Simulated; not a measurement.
From input file to script: Rb₂ThF₆, space group P-62m.

```yaml
crystal:
  lattice:
    - [6.85, 0.0, 0.0]
    - [-3.425, 5.932274, 0.0]
    - [0.0, 0.0, 3.83]
  atoms:
    - { symbol: Rb, position: [0.333333, 0.666667, 0.5] }
    - { symbol: Rb, position: [0.666667, 0.333333, 0.5] }
    - { symbol: Th, position: [0.0, 0.0, 0.0] }
    - { symbol: F, position: [0.22, 0.0, 0.5] }
    - { symbol: F, position: [0.78, 0.78, 0.5] }
    - { symbol: F, position: [0.0, 0.22, 0.5] }
    - { symbol: F, position: [0.64, 0.0, 0.0] }
    - { symbol: F, position: [0.36, 0.36, 0.0] }
    - { symbol: F, position: [0.0, 0.64, 0.0] }
kpoints:
  mp_grid: { kspacing: 0.4 }
hamiltonian:
  xc: pbesol
scf:
  occupations: { method: fixed }
output:
  forces: true
  stress: true
```

The program run on that file:
```console
$ dft run input.yaml --threads 1 --pin off --max-ram 3072MiB --backend cpu --events-out ev --progress --plain --runs-dir out
Warning: the atoms were moved onto the symmetric positions of the space group found under crystal.symmetry.tolerance 1.0e-5 (fractional; no operation is sought that the atoms, as they stand in a round, miss by more than twice it, and no atom is moved by as much as it), and the run uses the moved positions. Before a round's move an operation carried an atom to 6.85e-6 Å from where it should land, [...]
Engine: dft, x86_64-unknown-linux-gnu
Pseudopotentials: kind: paw
Pseudopotential: Rb, paw, valence charge 9, recommended cutoff 420 eV (normal), Rb.paw
Pseudopotential: Th, paw, valence charge 12, recommended cutoff 420 eV (normal), Th.paw
Pseudopotential: F, paw, valence charge 7, recommended cutoff 420 eV (normal), F.paw
Functional definition: PBEsol
  exchange = pbesol_x
  correlation = pbesol_c
Crystal: 9 atoms, lattice volume = 155.636 Å³
Basis set: ecut = 420 eV, 3025 PW (Γ), exchange–correlation on 96×96×54 points (8 copies of the dense FFT grid, shifted against one another)
Bands: 45, of which v1, the nominal top of the filled ones, is band 36 counted from 1 (35 counted from 0)
Symmetry: 12 space group operations
Space group: P-62m (ITA 189), of the structure as read, at distance tolerance 5.4e-5 Å
k-points: 9 of 45 (time reversal used)
Non-local potential: Rb, projectors of the file, l = 0: 3, l = 1: 2, l = 2: 2
Non-local potential: Th, projectors of the file, l = 0: 3, l = 1: 2, l = 2: 2, l = 3: 3
Non-local potential: F, projectors of the file, l = 0: 2, l = 1: 2, l = 2: 1
PAW form: soft (Blöchl's): semilocal exchange-correlation on the pseudo side does not see the compensation charge
PAW frozen core: Rb, regenerated for the run's functional, and the local potential with it (the file was generated under x = pbe(κ = 0.804, μ = 0.2195149727645171), c = pbe(β = 0.06672455060314922))
PAW frozen core: Th, regenerated for the run's functional, and the local potential with it (the file was generated under x = pbe(κ = 0.804, μ = 0.2195149727645171), c = pbe(β = 0.06672455060314922))
PAW frozen core: F, regenerated for the run's functional, and the local potential with it (the file was generated under x = pbe(κ = 0.804, μ = 0.2195149727645171), c = pbe(β = 0.06672455060314922))
PAW one-centre angular grid: Rb, 110 points (default); XC on 64 Gauss nodes
PAW one-centre angular grid: Th, 590 points (default); XC on 64 Gauss nodes
PAW one-centre angular grid: F, 110 points (default); XC on 64 Gauss nodes
Initial density: superposition of atomic densities (neutral atoms: chi_scale 0, normalization atom), corrected by the library's trained network
Initial wavefunctions: pseudopotential atomic-orbital guess
Functional: x = pbesol(κ = 0.804, μ = 0.12345679012345678), c = pbesol(β = 0.046)
SCF iter   1: F=—  HF=-24307.952256 eV  |F-HF|=—  |Δ(HF+E_count)|=         —  Δρ=1.38e-2  dr2=2.04e-1  ethr=1.77e-3  ⟨swp⟩=4.0  Hψ=1460  notcnv=0  defer=18
preconditioner: auto → Resta (q_TF=auto, 2.399 Å⁻¹)  ε∞=4.2  [insulator: Δε(μ)=5.365 eV  Ē_g=13.830 eV  n_scr=32 (ndim 8)  ℏωp=24.9 eV  f_vac=0.084  ε∞_Penn≈4.2]
SCF iter   2: F=—  HF=-24307.905393 eV  |F-HF|=—  |Δ(HF+E_count)|=   4.69e-2  Δρ=3.71e-3  dr2=1.03e-2  ethr=2.84e-4  ⟨swp⟩=2.0  Hψ=768  notcnv=0  defer=57
SCF iter   3: F=—  HF=-24307.903632 eV  |F-HF|=—  |Δ(HF+E_count)|=   1.76e-3  Δρ=9.92e-4  dr2=9.04e-4  ethr=1.43e-5  ⟨swp⟩=2.0  Hψ=676  notcnv=0  defer=54
automatic band count: iteration 3 solves 44 bands in place of 45: the levels show a gap, and the empty bands left out lie too high to hold charge; the band table lists the bands solved (type scf.n_extra_bands for more)
SCF iter   4: F=—  HF=-24307.904265 eV  |F-HF|=—  |Δ(HF+E_count)|=   6.33e-4  Δρ=3.72e-4  dr2=1.36e-4  ethr=1.26e-6  ⟨swp⟩=2.0  Hψ=730  notcnv=0  defer=54
SCF iter   5: F=—  HF=-24307.904254 eV  |F-HF|=—  |Δ(HF+E_count)|=   1.17e-5  Δρ=8.25e-5  dr2=1.05e-5  ethr=1.88e-7  ⟨swp⟩=2.2  Hψ=685  notcnv=0  defer=9
SCF iter   6: F=—  HF=-24307.904266 eV  |F-HF|=—  |Δ(HF+E_count)|=   1.21e-5  Δρ=2.28e-5  dr2=7.60e-7  ethr=1.46e-8  ⟨swp⟩=2.0  Hψ=625  notcnv=0  defer=9
SCF iter   7: F=-24307.904266 eV  HF=-24307.904266 eV  |F-HF|=1.28e-7  |Δ(HF+E_count)|=   3.63e-7  Δρ=8.28e-6  dr2=1.31e-7  ethr=2.16e-10  ⟨swp⟩=4.1  Hψ=1403  notcnv=0
SCF 1 converged in 7 iterations: F = -24307.904266 eV  dr2 = 1.31e-7
  greatest PAW one-centre occupation: 0.980 electrons in one spin orbital (limit 2), on the Th atom at site 2 (counted from 0), in its partial waves of l = 0
SCF converged after 7 iterations
Free energy (F): -24307.904266 eV
Harris-Foulkes:  -24307.904266 eV  (|F-HF|=1.28e-7)
Internal energy: -24307.904266 eV  (E = F + TS)
E sigma→0 (E₀):  -24307.904266 eV
Fermi energy:    3.396853 eV
--- Per-component energies (eV) ---
  E_band       = -355.827566
  E_kinetic    = 1845.954253
  E_local      = -5149.834559  (includes V_loc(G=0)·N_el)
  E_nonlocal   = 948.049688
  E_hartree    = 1788.859857
  E_xc         = -1119.088373
  E_vxc        = -1062.111410  (∫ρ·V_xc dr)
  E_paw        = -18171.343196  (= ΣΔE_a)
  E_vpaw       = -515.618804  (= ΣTr[D̂ρ^β])
  E_aug_tail   = 0.012284  (compensation charges beyond the density's cutoff)
  E_ewald      = -4451.153546
  E_core_change = 0.639326  (= ΣΔE_core)
  E_smearing   = -0.000000  (= −TS)
  E_closure    = 0.000000  (closes the sum)
  Σ components = -24307.904266   (vs F -24307.904266, Δ=0.00e0)
--- Forces (eV/Å), atoms counted from 1 ---
  atom   1  Rb    -0.00000000     0.00000000     0.00000000
  atom   2  Rb    -0.00000000    -0.00000000     0.00000000
  atom   3  Th    -0.00000000     0.00000000     0.00000000
  atom   4  F     -0.48594564     0.00000000     0.00000000
  atom   5  F      0.24297282     0.42084127     0.00000000
  atom   6  F      0.24297282    -0.42084127     0.00000000
  atom   7  F      1.35339893     0.00000000     0.00000000
  atom   8  F     -0.67669946    -1.17207785     0.00000000
  atom   9  F     -0.67669946     1.17207785     0.00000000
  max |Σ_I F_I| component: 4.44e-16 eV/Å
--- Stress (GPa, compression-positive) ---
       -5.229608       0.000000       0.000000
        0.000000      -5.229608       0.000000
        0.000000       0.000000      -3.879668
  P = ⅓ Tr σ = -4.7796 GPa (-47.796 kbar)
```

`rb2thf6_deck.py`:
```python
'''Rb2ThF6 from an input typed as a mapping.'''

import dft as az
import numpy as np
import pandas as pd

inputs = {
    'crystal': {
        'lattice': [[6.85, 0.0, 0.0], [-3.425, 5.932274, 0.0], [0.0, 0.0, 3.83]],
        'atoms': [
            {'symbol': 'Rb', 'position': [0.333333, 0.666667, 0.5]},
            {'symbol': 'Rb', 'position': [0.666667, 0.333333, 0.5]},
            {'symbol': 'Th', 'position': [0.0, 0.0, 0.0]},
            {'symbol': 'F', 'position': [0.22, 0.0, 0.5]},
            {'symbol': 'F', 'position': [0.78, 0.78, 0.5]},
            {'symbol': 'F', 'position': [0.0, 0.22, 0.5]},
            {'symbol': 'F', 'position': [0.64, 0.0, 0.0]},
            {'symbol': 'F', 'position': [0.36, 0.36, 0.0]},
            {'symbol': 'F', 'position': [0.0, 0.64, 0.0]},
        ],
    },
    'kpoints': {'mp_grid': {'kspacing': 0.4}},
    'hamiltonian': {'xc': 'pbesol'},
    'scf': {'occupations': {'method': 'fixed'}},
    'output': {'forces': True, 'stress': True},
}

outcome = az.Session.from_dict(inputs).plan().execute()
report = outcome.report

for key in ('converged', 'n_iterations', 'n_electrons', 'n_kpoints', 'n_pw', 'n_symmetry_ops', 'free_energy_ev', 'fermi_energy_ev'):
    print(f'{key:18s} {report[key]}')

# forces in eV per angstrom
table = pd.DataFrame(report['forces_ev_ang'], columns=['fx', 'fy', 'fz'])
table.insert(0, 'atom', [site['symbol'] for site in report['lattice']['sites']])
print(table.round(4).to_string())

# the stress is positive in compression
print('pressure by term (GPa)')
for term, tensor in report['stress_terms_gpa'].items():
    if np.any(tensor):
        print(f'  {term:28s} {np.trace(np.array(tensor)) / 3:12.3f}')
print(f'  {"total":28s} {np.trace(np.array(report["stress_gpa"])) / 3:12.3f}')
```

```console
$ python rb2thf6_deck.py
DeckWarning: the atoms were moved onto the symmetric positions of the space group found under crystal.symmetry.tolerance 1.0e-5 (fractional; no operation is sought that the atoms, as they stand in a round, miss by more than twice it, and no atom is moved by as much as it), and the run uses the moved positions. Before a round's move an operation carried an atom to 6.85e-6 Å from where it should land, the largest such distance. Atom 0 (counting from 0) moved farthest, by 3.95e-6 Å; the longest [...]
DeckWarning: basis.ecutwfc = 420 eV, auto-derived from the records' recommended cutoffs: set by Rb (normal level)
converged          True
n_iterations       8
n_electrons        72.0
n_kpoints          9
n_pw               3025
n_symmetry_ops     12
free_energy_ev     -24307.904266389378
fermi_energy_ev    3.396865255439032
  atom      fx      fy   fz
0   Rb -0.0000  0.0000  0.0
1   Rb  0.0000 -0.0000  0.0
2   Th -0.0000 -0.0000  0.0
3    F -0.4859  0.0000  0.0
4    F  0.2430  0.4208  0.0
5    F  0.2430 -0.4208  0.0
6    F  1.3534  0.0000  0.0
7    F -0.6767 -1.1721  0.0
8    F -0.6767  1.1721  0.0
pressure by term (GPa)
  kinetic                          1266.863
  hartree                           613.839
  ewald                           -1527.394
  local_pseudopotential            -307.958
  nonlocal_pseudopotential          168.014
  augmentation                       77.760
  nlcc                             -348.702
  xc                                 52.306
  augmentation_tail                   0.004
  scf_correction                      0.000
  pulay_correction                    0.489
  total                              -4.780
```
(Warnings from the package without file and line, shortened, repeats left out.)

Reading the output:
- Total energies depend on the potentials; only differences at equal settings carry meaning. A total without «per atom» is that of the cell as typed.
- The Fermi level of a run with fixed occupations marks the highest occupied state on its mesh, not mid-gap.
- An absolute Fermi energy rests on an arbitrary zero of the periodic potential and has no direct meaning.
- Pressure is positive in compression.
- Spin-orbit coupling, which matters for elements this heavy, is left out.
- The starting cell is as deposited in a crystallographic database; the results hold for this polymorph, which needn't be the stable one.
- Timing: 5.4 s on 1 thread of AMD EPYC 7B13 (Zen 3) (shared host), peak memory 0.51 GiB.

(Lines on the test bed's own set-up are left out of the output.)
